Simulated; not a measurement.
A run of the program is set up as follows.

Contents of input.yaml:

```yaml
crystal:
  lattice:
    - [3.18, 0.0, 0.0]
    - [-1.59, 2.753960784, 0.0]
    - [0.0, 0.0, 5.166]
  atoms:
    - { symbol: Ga, position: [0.6666666667, 0.3333333333, 0.5] }
    - { symbol: Ga, position: [0.3333333333, 0.6666666667, 0.0] }
    - { symbol: "N", position: [0.6666666667, 0.3333333333, 0.875] }
    - { symbol: "N", position: [0.3333333333, 0.6666666667, 0.375] }
kpoints:
  mp_grid: { grid: [10, 10, 5] }
  band_path:
    path:
      - [0.0, 0.0, 0.0]
      - [0.5, 0.0, 0.0]
      - [0.3333333333, 0.3333333333, 0.0]
      - [0.0, 0.0, 0.0]
      - [0.0, 0.0, 0.5]
      - [0.5, 0.0, 0.5]
      - [0.3333333333, 0.3333333333, 0.5]
      - [0.0, 0.0, 0.5]
    npoints: 6
scf:
  occupations: { method: fermi_dirac, width: 0.05 }
hamiltonian:
  xc: r2scan
  pseudopotentials: { kind: all_electron, lapw: { basis_error: 0.002 } }
output:
  forces: true
  stress: true
  eigenvalues: true
```

Potentials or basis: all-electron LAPW, scalar-relativistic.

Command:

```console
$ dft run input.yaml --threads 2 --pin off --max-ram 6144MiB --backend cpu --events-out ev --progress --plain --runs-dir out
```

(1) Estimate the band gap on the k mesh.

(2) Predict the largest force.

(3) What does it give for the band gap along the path?

Results:

(1) 2.40 eV, direct.

(2) 0.142 eV/Å.

(3) 2.40 eV, direct.

**Experimental background.**

“Studying electronic properties in GaN without electrical contacts using γ-γ vs e−-γ Perturbed Angular Correlations”, 2019, pmc:6823545 quotes, for a bulk crystal of GaN: band gap 3.503 ± 0.005 eV (direct).

Against the measured gap of GaN, 3.503 eV (direct; quoted in “Studying electronic properties in GaN without electrical contacts using γ-γ vs e−-γ Perturbed Angular Correlations”, 2019, pmc:6823545), the calculated 2.40 eV is off by -1.10 eV. Spin-orbit coupling on Ga is left out. The value is that of r2SCAN, without temperature or zero-point motion.

A run of the r2SCAN band structure behind this (4 atoms in its input) took 14 s of wall time on 2 threads of Intel Xeon 6975P-C (Granite Rapids), with a peak memory of 0.52 GiB. The host was shared with other jobs. The program was a development build.
